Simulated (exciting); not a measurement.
Runs of exciting sodium on Si. The structure is cubic, space group Fd-3m (No. 227). The conventional cell has a = 5.444 Å, b = 5.444 Å, c = 5.444 Å, α = 90.00°, β = 90.00°, γ = 90.00°. Si (site symmetry -43m) has 4 Si at 2.36 Å as nearest neighbours. 

```csv
task,level,potentials or basis,k mesh,smearing,outputlevel,lmaxapw (and lmaxmat),nempty,valence relativity,exact exchange share,rgkmax,mesh quality,gap on the mesh (eV)
band structure,LDA,"all-electron LAPW+lo, shipped species files, valence relativity iora*",8 × 8 × 8,fermi-dirac 0.05 eV,high,10,10,iora*,-,7.5,not flagged,0.53
band structure,PBEsol,"all-electron LAPW+lo, shipped species files, valence relativity iora*",8 × 8 × 8,fermi-dirac 0.05 eV,high,10,10,iora*,-,7.5,not flagged,(a)
band structure,RPBE,"all-electron LAPW+lo, shipped species files, valence relativity iora*",8 × 8 × 8,fermi-dirac 0.05 eV,normal,10,10,iora*,-,7.5,not flagged,0.69
single point,HSE06,"all-electron LAPW+lo, shipped species files, valence relativity zora",3 × 3 × 3,gaussian 0.005 eV,-,8,30,zora,0.25,6,coarse,1.45
band structure,BLYP,"all-electron LAPW+lo, shipped species files, valence relativity iora*",8 × 8 × 8,fermi-dirac 0.05 eV,high,10,10,iora*,-,7.5,not flagged,0.85
band structure,revPBE,"all-electron LAPW+lo, shipped species files, valence relativity iora*",8 × 8 × 8,fermi-dirac 0.05 eV,low,10,10,iora*,-,7.5,not flagged,0.67
Wannier functions,LDA,"all-electron LAPW+lo, shipped species files, valence relativity iora*",7 × 7 × 7,gaussian 0.005 eV,-,10,10,iora*,-,6,not flagged,(b)
```

Alike in all rows: no spin polarisation; cell as given.

Question: Fill in the values left out.

Answer: (a) 0.52; (b) 0.50.

Caveats: some runs use coarse meshes; an odd mesh through Γ misses points on the zone boundary, where band edges often lie (some runs); this odd mesh holds no zone-boundary point such as X or L, so its gap can lie well above the true one (some runs).

Runs at the PBE level aren't shown here.

Run times: 7 timed runs behind this (inputs of 2 atoms) took 20 s to 5.5 min of wall time each (median 50 s), on one thread of various AMD EPYC and Arm Neoverse processors. For example: PBEsol band structure, 39 s; RPBE band structure, 40 s; LDA band structure, 50 s; revPBE band structure, 53 s; BLYP band structure, 63 s; HSE06 single point, 5.5 min. Launch command: `OMP_NUM_THREADS=1 exciting_smp`. Each time covers all that its run computed. The hosts were shared with other jobs.
